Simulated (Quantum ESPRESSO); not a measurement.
Runs of Quantum ESPRESSO 7.5 on NiPt. Symmetry: P4/mmm, No. 123, tetragonal system. Conventional cell: a = 2.710 Å, b = 2.710 Å, c = 3.578 Å, α = 90.00°, β = 90.00°, γ = 90.00°. Pt (site symmetry 4/mmm) has 8 Ni at 2.62 Å and 4 Pt at 2.71 Å as nearest neighbours. Ni (site symmetry 4/mmm) has 8 Pt at 2.62 Å and 4 Ni at 2.71 Å as nearest neighbours. The cell comes from a database or a generator and needn't be the stable form of this composition.

```tsv
potentials or basis	cutoff (eV)	form of the LDA correlation	gap on the mesh (eV)	pressure (GPa)	moment (μB)
PseudoDojo 0.4.1 SR LDA stringent	1415	PW92	none	0.0	0.88
PseudoDojo 0.4.1 SR LDA standard	1333	PW92	none	0.0	0.88
JTH 2.0 LDA	1020	PW92	none	-0.6	(a)
GBRV 1.5 LDA	612	PZ81	none	-0.2	0.92
```

Alike in all rows: task relaxation of cell and atoms; level LDA; spin collinear, ferromagnetic start; cell relaxed to 0.3 kbar; k mesh 7 × 7 × 6; smearing fermi-dirac 0.05 eV.

**Question.** Fill in the values left out.

**Answer.** (a) 0.86.

A k mesh can miss the band edges, and the runs leave out spin-orbit coupling on Pt.

A gap of «none» marks a metal or a gap under the smearing width.

The runs don't all hold the same shells in valence.

Cost: 4 timed runs behind this (LDA cell relaxation; inputs of 2 atoms) needed 2.8 to 7.9 min of wall time each, on 2 MPI ranks of Arm Neoverse V1. Launch command: `OMP_NUM_THREADS=1 mpirun -n 2 pw.x -nk 2 -in pw.in > pw.out`. The hosts were shared with other jobs.
